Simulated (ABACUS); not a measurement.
# Mo2C (P-3m1) in ABACUS: reference runs

Aim: a first look at Mo2C with PBEsol, on the cell as given and on a disturbed one.

Program: ABACUS 3.10.1. These are calculated values, not measurements. Logs are shortened: lines on timing, memory, paths and dates and some standing lists are left out, and cuts for length are marked.

## Step 1: Starting point

The structure is trigonal, space group P-3m1 (No. 164). Conventional cell: a = 3.056 Å, b = 3.056 Å, c = 4.639 Å, α = 90.00°, β = 90.00°, γ = 120.00°. Mo (site symmetry 3m) has 3 C at 2.11 Å as nearest neighbours. Around C (site symmetry -3m) lie 6 Mo at 2.11 Å.

The cell comes from a database or a generator and needn't be the stable form of this composition.

## Step 2: Single point, PBEsol

File INPUT:

```
INPUT_PARAMETERS
suffix              Mo2C
calculation         scf
basis_type          pw
pseudo_dir          ./
symmetry            1
dft_functional      pbesol
ecutwfc             82
pseudo_rcut         7
nspin               1
nbands              20
ks_solver           dav
smearing_method     fd
smearing_sigma      0.00367493
scf_thr             1e-08
scf_nmax            100
mixing_type         broyden
mixing_beta         0.7
cal_force           1
cal_stress          1
out_chg             1
out_pot             2
out_elf             1
```

File STRU:

```
ATOMIC_SPECIES
Mo 95.9500 Mo.upf
C 12.0110 C.upf

LATTICE_CONSTANT
1.8897261246

LATTICE_VECTORS
3.0560497016 0.0000000000 0.0000000000
-1.5280248508 2.6466166768 0.0000000000
0.0000000000 0.0000000000 4.6389568500

ATOMIC_POSITIONS
Direct

Mo
0.0
2
0.6666666667 0.3333333333 0.7502315700 1 1 1
0.3333333333 0.6666666667 0.2497684300 1 1 1

C
0.0
1
0.0000000000 0.0000000000 0.5000000000 1 1 1
```

File KPT:

```
K_POINTS
0
Gamma
10 10 6 0 0 0
```

Potentials or basis: PseudoDojo NC SR 0.4.1 PBEsol standard, plane waves.

The run is started by

```console
> OMP_NUM_THREADS=1 mpirun -np 4 abacus > log
```

running log:

```text
ABACUS v3.10.1

               Atomic-orbital Based Ab-initio Computation at UStc

 ------------------------------------------------------------------------------------

 READING GENERAL INFORMATION
                           global_out_dir = OUT.Mo2C/
                           global_in_card = INPUT
                               pseudo_dir = ./
                              orbital_dir =
                                    DSIZE = 4
                                    GSIZE = 1

 READING UNITCELL INFORMATION
                                    ntype = 2
                  lattice constant (Bohr) = 1.88973
              lattice constant (Angstrom) = 1

 READING ATOM TYPE 1
                               atom label = Mo
                      L=0, number of zeta = 1
                      L=1, number of zeta = 1
                      L=2, number of zeta = 1
             number of atom for this type = 2

 READING ATOM TYPE 2
                               atom label = C
                      L=0, number of zeta = 1
                      L=1, number of zeta = 1
                      L=2, number of zeta = 1
             number of atom for this type = 1

                        TOTAL ATOM NUMBER = 3
DIRECT COORDINATES
    atom                   x                   y                   z     mag                  vx                  vy                  vz
taud_Mo1            0.6666666667        0.3333333333        0.7502315700  0.0000        0.0000000000        0.0000000000        0.0000000000
taud_Mo2            0.3333333333        0.6666666667        0.2497684300  0.0000        0.0000000000        0.0000000000        0.0000000000
taud_C1            0.0000000000        0.0000000000        0.5000000000  0.0000        0.0000000000        0.0000000000        0.0000000000

                          Volume (Bohr^3) = 253.203
                             Volume (A^3) = 37.5207

 Lattice vectors: (Cartesian coordinate: in unit of a_0)
             +3.05605                  +0                  +0
             -1.52802            +2.64662                  +0
                   +0                  +0            +4.63896
 Reciprocal vectors: (Cartesian coordinate: in unit of 2 pi/a_0)
             +0.32722            +0.18892                  -0
                   -0           +0.377841                  -0
                   +0                  -0           +0.215566
 The esolver type has been set to : ksdft_pw

                PAO radial cut off (Bohr) = 7

 Read in pseudopotential file is Mo.upf
                     pseudopotential type = NC
          exchange-correlation functional = PBESOL
                 nonlocal core correction = 1
                        valence electrons = 14
                                     lmax = 2
                           number of zeta = 4
                     number of projectors = 6
                           L of projector = 0
[... 5 lines left out ...]
                PAO radial cut off (Bohr) = 7

[... 194 lines left out ...]
 projector 2 L=0
 projector 3 L=1
 projector 4 L=1
      TOTAL NUMBER OF NONLOCAL PROJECTORS = 44

 Init Non-Local PseudoPotential table :
 Init Non-Local-Pseudopotential done.

                                     npwx = 817

 Make real space PAO into reciprocal space.
       max mesh points in Pseudopotential = 701
     dq(describe PAO in reciprocal space) = 0.01
                                    max q = 1091

 number of pseudo atomic orbitals for Mo is 4
WARNING: norm of atomic wavefunction # 3 of atomic type Mo is 0.999077, renormalized
WARNING: norm of atomic wavefunction # 4 of atomic type Mo is 0.989366, renormalized

 number of pseudo atomic orbitals for C is 2
WARNING: norm of atomic wavefunction # 1 of atomic type C is 0.999989, renormalized
WARNING: norm of atomic wavefunction # 2 of atomic type C is 0.999526, renormalized

 -------------------------------------------
 SELF-CONSISTENT
 -------------------------------------------
                                 init_chg = atomic

 PW ALGORITHM --------------- ION=   1  ELEC=   1--------------------------------

 Density error is 1.25610021236
                          Error Threshold = 0.01
----------------------------------------------------------
     Energy           Rydberg                 eV
----------------------------------------------------------
 E_KohnSham     -292.5728373952      -3980.6576686026
 E_Harris       -299.3275507637      -4072.5602587700
 E_Fermi        1.5499857449         21.0886379489
----------------------------------------------------------
[... 75 lines left out ...]
 Density error is 2.67591693263e-09
                          Error Threshold = 3.16018934893e-10
----------------------------------------------------------
     Energy           Rydberg                 eV
----------------------------------------------------------
 E_KohnSham     -293.1421108679      -3988.4030315507
 E_KS(sigma->0) -293.1415239864      -3988.3950466189
 E_Harris       -293.1421061391      -3988.4029672122
 E_band         -8.1022015575        -110.2361075270
 E_one_elec     -40.2353124235       -547.4295097700
 E_Hartree      39.7422256817        540.7207204733
 E_xc           -45.2361537283       -615.4694463087
 E_Ewald        -247.4116966349      -3366.2088260816
 E_entropy(-TS) -0.0011737629        -0.0159698638
 E_descf        0.0000000000         0.0000000000
 E_exx          0.0000000000         0.0000000000
 E_Fermi        1.4650510771         19.9330425101
----------------------------------------------------------

 charge density convergence is achieved
 final etot is -3988.4030316 eV
 EFERMI = 19.93304251 eV
The vacuum level is 19.271831271 eV

 STATE ENERGY(eV) AND OCCUPATIONS    NSPIN == 1
 1/72 kpoint (Cartesian) = 0.0000 0.0000 0.0000 (803 pws)
       1       -41.5440     0.00333333
       2       -41.3778     0.00333333
       3       -16.1356     0.00333333
       4       -15.4137     0.00333333
       5       -15.4137     0.00333333
       6       -15.2649     0.00333333
[... 122 lines left out ...]
      19        22.5226    3.21596e-25
      20        22.7903    1.52172e-27

[... levels at 66 further k points ...]

------------------------------------------------------------------------------------------
 TOTAL-FORCE (eV/Angstrom)
------------------------------------------------------------------------------------------
                       Mo1         0.0000000000         0.0000000000        -0.0804220789
                       Mo2         0.0000000000         0.0000000000         0.0804220789
                        C1         0.0000000000         0.0000000000         0.0000000000
------------------------------------------------------------------------------------------

----------------------------------------------------------------
 TOTAL-STRESS (KBAR)
----------------------------------------------------------------
       -60.2384989470        -0.0000000000        -0.0000000000
         0.0000000000       -60.2384989476        -0.0000000000
        -0.0000000000         0.0000000000       -39.7586866192
----------------------------------------------------------------
 TOTAL-PRESSURE: -53.411895 KBAR

 --------------------------------------------
 !FINAL_ETOT_IS -3988.4030315507352498 eV
 --------------------------------------------
```

stdout:

```text
ABACUS v3.10.1

               Atomic-orbital Based Ab-initio Computation at UStc

%%%%%%%%%%%%%%%%%%%%%%%%%%%%%%%%%%%%%%%%%%%%%%%%%%%%%%%%%%%%%%%%%%%%%%%%%%%%%%%%%%%%%%%%%%%%%%%%%%%%%%%%%
 Warning: the number of valence electrons in pseudopotential > 6 for Mo: [Kr] 4d5 5s1
[... 34 lines left out ...]
 TOTAL-STRESS (KBAR)
----------------------------------------------------------------
       -60.2384989470        -0.0000000000        -0.0000000000
         0.0000000000       -60.2384989476        -0.0000000000
        -0.0000000000         0.0000000000       -39.7586866192
----------------------------------------------------------------
 TOTAL-PRESSURE: -53.411895 KBAR
```

Wall time 22 s (4 MPI ranks of Intel Xeon Platinum 8488C (Sapphire Rapids), shared host); peak memory 0.32 GiB.

Results:

| Quantity | Value |
| --- | --- |
| Free energy | -3988.4030 eV |
| Pressure | -5.3 GPa |
| Largest force | 0.080 eV/Å |
| Band gap on the k mesh | none (metal or under the smearing width) |

Forces on the atoms (eV/Å):
```
Mo   0.000  0.000 -0.080
Mo   0.000  0.000  0.080
C    0.000  0.000  0.000
```

Caveat: there are fewer bands than atomic start orbitals, so a level may be missed at k points of high symmetry.

## Step 3: Single point, PBEsol (atoms moved at random, drawn with an rms of 0.05 Å)

INPUT, as its differences from that of step 2:

```diff
@@ -20,4 +20,2 @@
 cal_stress          1
-out_chg             1
-out_pot             2
-out_elf             1
+kpar                4
```

File STRU:

```
ATOMIC_SPECIES
Mo 95.9500 Mo.upf
C 12.0110 C.upf

LATTICE_CONSTANT
1.8897261246

LATTICE_VECTORS
3.0560497016 0.0000000000 0.0000000000
-1.5280248508 2.6466166768 0.0000000000
0.0000000000 0.0000000000 4.6389568500

ATOMIC_POSITIONS
Direct

Mo
0.0
2
0.6639870000 0.3257020000 0.7590580000 1 1 1
0.3336590000 0.6743010000 0.2460600000 1 1 1

C
0.0
1
0.0101580000 0.0132040000 0.5004870000 1 1 1
```

KPT is that of step 2.

Potentials or basis: PseudoDojo NC SR 0.4.1 PBEsol standard, plane waves.

The run is started by

```console
> OMP_NUM_THREADS=1 mpirun -np 4 abacus > log
```

Run time: 84 s. Hardware: 4 MPI ranks of Intel Xeon Platinum 8488C (Sapphire Rapids), shared host; peak memory 0.68 GiB.

The run converged. Its results:

| Item | Value |
| --- | --- |
| Free energy | -3988.3596 eV |
| Pressure | -7.4 GPa |
| Largest force | 1.042 eV/Å |
| Band gap on the k mesh | none (metal or under the smearing width) |

Forces in eV/Å, atoms in the order of the input:
```
Mo   0.030  0.431 -0.948
Mo   0.174  0.020  0.824
C   -0.205 -0.451  0.124
```

Stress tensor (GPa, compression positive):
```
-7.93 -0.16 -0.42
-0.16 -8.62  1.12
-0.42  1.12 -5.50
```

Levels at points of the mesh, in eV from the Fermi level:
```csv
k point,band 14,band 15,band 16,band 17,band 18,band 19
"(0.00, 0.00, 0.00)",-1.37,-1.27,-1.19,-1.01,-0.88,0.28
"(0.50, 0.00, 0.00)",-2.71,-1.15,1.24,2.04,2.32,2.53
"(0.00, 0.50, 0.00)",-2.70,-1.24,1.21,2.08,2.46,2.53
"(0.50, 0.50, 0.00)",-2.71,-1.09,1.26,1.97,2.28,2.57
"(0.00, 0.00, 0.50)",-2.06,-2.03,-1.80,0.80,0.89,1.23
"(0.50, 0.00, 0.50)",-1.85,-1.50,-0.55,0.37,1.64,2.04
"(0.00, 0.50, 0.50)",-1.81,-1.55,-0.55,0.52,1.65,2.03
"(0.50, 0.50, 0.50)",-1.87,-1.47,-0.57,0.29,1.63,2.04
```

Caveat: there are fewer bands than atomic start orbitals, so a level may be missed at k points of high symmetry.
